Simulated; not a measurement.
**VIr: LAPW beside PAW**

Does the method matter for VIr? The same cell, functional and mesh are run with all-electron LAPW, PAW on the default files and all-electron PAW on datasets made for the crystal.

Computed with an electronic-structure code (DFT r²SCAN, scalar-relativistic, unless a step's input says otherwise).

1 further run of the same task is left out (it didn't finish).

**1. The structure to begin with**

It takes space group P4/mmm (No. 123, tetragonal). The conventional cell has a = 2.747 Å, b = 2.747 Å, c = 3.633 Å, α = 90.00°, β = 90.00°, γ = 90.00°. V (site symmetry 4/mmm) is surrounded by 8 Ir at 2.66 Å and 4 V at 2.75 Å. Around Ir (site symmetry 4/mmm) lie 8 V at 2.66 Å and 4 Ir at 2.75 Å.

As a file:

```cif
data_structure
_symmetry_space_group_name_H-M 'P 1'
_symmetry_Int_Tables_number 1
_cell_length_a 2.7470
_cell_length_b 2.7470
_cell_length_c 3.6327
_cell_angle_alpha 90.000
_cell_angle_beta 90.000
_cell_angle_gamma 90.000
_cell_volume 27.41
loop_
_atom_site_label
_atom_site_type_symbol
_atom_site_fract_x
_atom_site_fract_y
_atom_site_fract_z
_atom_site_occupancy
V1 V 0.50000 0.50000 0.50000 1
Ir1 Ir 0.00000 0.00000 0.00000 1
```

The cell is one relaxed in the Materials Project, used as it stands.

Atoms are numbered in the order of the input: V1, Ir2.

**2. All-electron LAPW**

input.yaml

```yaml
crystal:
  lattice:
    - [2.7470026334, 0.0, 0.0]
    - [0.0, 2.7470026334, 0.0]
    - [0.0, 0.0, 3.63272957]
  atoms:
    - { symbol: V, position: [0.5, 0.5, 0.5] }
    - { symbol: Ir, position: [0.0, 0.0, 0.0] }
kpoints:
  mp_grid: { grid: [13, 13, 10] }
  band_path:
    path:
      - [0.0, 0.0, 0.0]
      - [0.0, 0.5, 0.0]
      - [0.5, 0.5, 0.0]
      - [0.0, 0.0, 0.0]
      - [0.0, 0.0, 0.5]
      - [0.0, 0.5, 0.5]
      - [0.5, 0.5, 0.5]
      - [0.0, 0.0, 0.5]
      - [0.0, 0.5, 0.0]
    npoints: 14
scf:
  occupations: { method: fermi_dirac, width: 0.05 }
hamiltonian:
  xc: r2scan
  pseudopotentials: { kind: all_electron, lapw: { basis_error: 0.0005 } }
output:
  forces: true
  stress: true
  eigenvalues: true
  populations: true
  dos: { projected: true, de: 0.2, e_range: [-14, 8] }
```

Launch:

```sh
dft run input.yaml --threads 1 --pin off --max-ram 2048MiB --backend cpu --events-out ev --progress --plain --runs-dir out
```

**3. PAW on the default files**

Edit input.yaml of step 2 so:

```diff
@@ -26,3 +26,3 @@
   xc: r2scan
-  pseudopotentials: { kind: all_electron, lapw: { basis_error: 0.0005 } }
+  pseudopotentials: { kind: paw }
 output:
@@ -31,3 +31,9 @@
   eigenvalues: true
+  efg: { contact_densities: true }
   populations: true
+  bader: true
   dos: { projected: true, de: 0.2, e_range: [-14, 8] }
+  write_density: true
+  write_potential: true
+  elf: true
+  volumetric_format: npy
```

**4. All-electron PAW on datasets made for the crystal**

Edit input.yaml of step 3 so:

```diff
@@ -21,3 +21,3 @@
       - [0.0, 0.5, 0.0]
-    npoints: 14
+    npoints: 8
 scf:
@@ -26,3 +26,3 @@
   xc: r2scan
-  pseudopotentials: { kind: paw }
+  pseudopotentials: { kind: all_electron, datasets: crystal }
 output:
@@ -32,8 +32 @@
   efg: { contact_densities: true }
-  populations: true
-  bader: true
-  dos: { projected: true, de: 0.2, e_range: [-14, 8] }
-  write_density: true
-  write_potential: true
-  elf: true
-  volumetric_format: npy
```

(Steps that only read results are left out.)

**Question.** What will these runs give? Wanted: pressure; gap; Bader charges.

As calculated:

```
           quantity                                              value
           pressure  LAPW -1.16, PAW -1.22, crystal datasets -1.17 GPa
         gap (LAPW)                                               none
Bader charges (PAW)                              V1 +1.19, Ir2 -1.19 e
```

**Reading.** The pressure of -1.2 GPa pushes the cell to shrink, with the atoms held in place. Bands cross the Fermi level: the crystal is a metal at this level. V 3d carries the largest share, 72 %, of the projected states within 0.3 eV of the Fermi level. The projection holds only the free atom's occupied shells (V 4s, V 3d, Ir 6s, Ir 5d in this range). The field gradient at Ir2, the largest by crystal datasets, is 11.37 by PAW and 11.45 by crystal datasets (10²¹ V/m²), within 5 %. Spin–orbit coupling is left out, which moves gradients at and beside heavy atoms by some per cent and at worst by a factor of two. In pressure, PAW differs from LAPW by -0.05 GPa. LAPW took about 2.7 times as long as PAW (87 s against 33 s, on a shared host and with the outputs that each input asks for). Spin-orbit coupling is left out, though the cell holds Ir; in elements this heavy it can shift bands and gaps by tenths of an eV.

Hardware used for the timed runs behind this: one thread of Arm Neoverse V1. The machines were shared, and the program was a development build.
